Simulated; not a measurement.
The following input was run with an electronic-structure code.

```yaml
crystal:
  lattice:
    - [-2.0232976856, 2.0232976856, 4.9636705479]
    - [2.0232976856, -2.0232976856, 4.9636705479]
    - [2.0232976856, 2.0232976856, -4.9636705479]
  atoms:
    - { symbol: Ca, position: [0.0, 0.0, 0.0] }
    - { symbol: P, position: [0.6357114, 0.6357114, 0.0] }
    - { symbol: P, position: [0.3642886, 0.3642886, 0.0] }
    - { symbol: Ru, position: [0.75, 0.25, 0.5] }
    - { symbol: Ru, position: [0.25, 0.75, 0.5] }
basis:
  ecutwfc: 420
kpoints:
  mp_grid: { grid: [12, 12, 12] }
hamiltonian:
  xc: pbe
scf:
  occupations: { method: gaussian, width: 0.1 }
output:
  forces: true
  stress: true
  eigenvalues: true
relax:
  adjacent_minimum: "off"
  f_tol: 0.005
  max_steps: 80
  cell: { stress_tol: 0.05 }
```

Launched with
```bash
dft run input.yaml --threads 2 --pin off --max-ram 5120MiB --backend cpu --events-out ev --progress --plain --runs-dir out
```

Computed with an electronic-structure code, DFT PBE, scalar-relativistic, plane waves, PAW.

Part of what the program printed, abridged (final results; tables in files aren't shown):

```
SCF 5 converged in 9 iterations: F = -15090.258746 eV  dr2 = 5.26e-16
SCF converged after 9 iterations
Free energy (F): -15090.258746 eV
Harris-Foulkes:  -15090.258746 eV  (|F-HF|=1.82e-12)
Internal energy: -15090.251072 eV  (E = F + TS)
E sigma→0 (E₀):  -15090.254909 eV
Entropy (-TS):   -0.007673 eV (-1.535 meV/atom)
Fermi energy:    14.532817 eV
--- Per-component energies (eV) ---
  E_band       = -387.168168
  E_kinetic    = 1460.644595
  E_local      = -4840.798330  (includes V_loc(G=0)·N_el)
  E_nonlocal   = 817.989140
  E_hartree    = 1739.032952
  E_xc         = -646.179131
  E_vxc        = -777.788757  (∫ρ·V_xc dr)
  E_paw        = -8920.086114  (= ΣΔE_a)
  E_vpaw       = -525.280353  (= ΣTr[D̂ρ^β])
  E_aug_tail   = -0.000369  (compensation charges beyond the density's cutoff)
  E_ewald      = -4700.853815
  E_smearing   = -0.007673  (= −TS)
--- Forces (eV/Å), atoms counted from 1 ---
  atom   1  Ca     0.00000000     0.00000000     0.00000000
  atom   2  P      0.00000000     0.00000000     0.00248824
  atom   3  P      0.00000000     0.00000000    -0.00248824
  atom   4  Ru     0.00000000     0.00000000     0.00000000
  atom   5  Ru     0.00000000     0.00000000     0.00000000
--- Stress (GPa, compression-positive) ---
       -0.020881       0.000000       0.000000
        0.000000      -0.020881       0.000000
        0.000000       0.000000      -0.008938
  P = ⅓ Tr σ = -0.0169 GPa (-0.169 kbar)
--- Band table (eV; the first three rows and the last of 163) ---
  k-point 0: bands = ["-58.1114", "-58.0590", "-28.3741", "-28.3741", "-28.1010", "-28.1010", "-28.0381", "-27.9688", "-26.2315", "-7.2895", "-7.2895", "-7.2609", "1.5163", "3.7000", "7.6075", "9.1254", "9.1254", "9.9884", "10.3829", "11.1572", "11.1572", "13.2268", "13.2603", "13.9140", "14.1539", "14.1539", "15.4252", "15.6200", "16.7703", "16.7703", "17.2963", "18.4284"]
  k-point 1: bands = ["-58.1096", "-58.0607", "-28.3771", "-28.3542", "-28.1227", "-28.0990", "-28.0356", "-27.9710", "-26.2309", "-7.2950", "-7.2930", "-7.2601", "1.6058", "3.7305", "7.7087", "8.9676", "9.1941", "10.1282", "10.2993", "10.9718", "11.3154", "13.1621", "13.2009", "13.7173", "13.9314", "14.0213", "15.2046", "15.7200", "16.3480", "17.1959", "17.5070", "18.6155"]
  k-point 2: bands = ["-58.1048", "-58.0655", "-28.3851", "-28.2994", "-28.1816", "-28.0936", "-28.0289", "-27.9770", "-26.2295", "-7.3088", "-7.3026", "-7.2581", "1.8469", "3.8122", "7.9246", "8.7346", "9.3808", "10.1954", "10.4239", "10.4417", "11.6216", "12.9843", "13.0379", "13.2952", "13.4914", "13.6910", "14.8311", "15.8443", "15.8810", "17.9533", "18.0436", "18.8038"]
  k-point 162: bands = ["-58.1114", "-58.0590", "-28.3742", "-28.3742", "-28.1010", "-28.1010", "-28.0413", "-27.9685", "-26.2274", "-7.2875", "-7.2875", "-7.2774", "2.3686", "2.6326", "7.6756", "9.3349", "9.3349", "10.0231", "10.3593", "10.6277", "10.6277", "12.3215", "13.9473", "14.3638", "14.3638", "14.8437", "15.6198", "16.2781", "17.2633", "17.8786", "18.0144", "18.4834"]
--- Relaxed structure (4 steps of the walk, 4 accepted, 1 SCFs on fresh bases) ---
  F+E_penalty+E_count = -15090.25874558 eV   max|allowed force component| = 2.488e-3 eV/Å   (the final SCF, on the basis selected at the relaxed cell)
  cell:  # Å, volume = 81.6696 Å³
    - [-2.03499317, 2.03499317, 4.93031286]
    - [2.03499317, -2.03499317, 4.93031286]
    - [2.03499317, 2.03499317, -4.93031286]
  atoms:
    - { symbol: Ca, position: [0.0, 0.0, 0.0] }
    - { symbol: P, position: [0.63317160, 0.63317160, 0.0] }
    - { symbol: P, position: [0.36682839, 0.36682839, 0.0] }
    - { symbol: Ru, position: [0.75000000, 0.25, 0.50000000] }
    - { symbol: Ru, position: [0.25, 0.75000000, 0.50000000] }
```

The relaxation met its thresholds.

Time: 70 s on 2 threads of Arm Neoverse V1, with other jobs on the host, peak memory 0.6 GiB.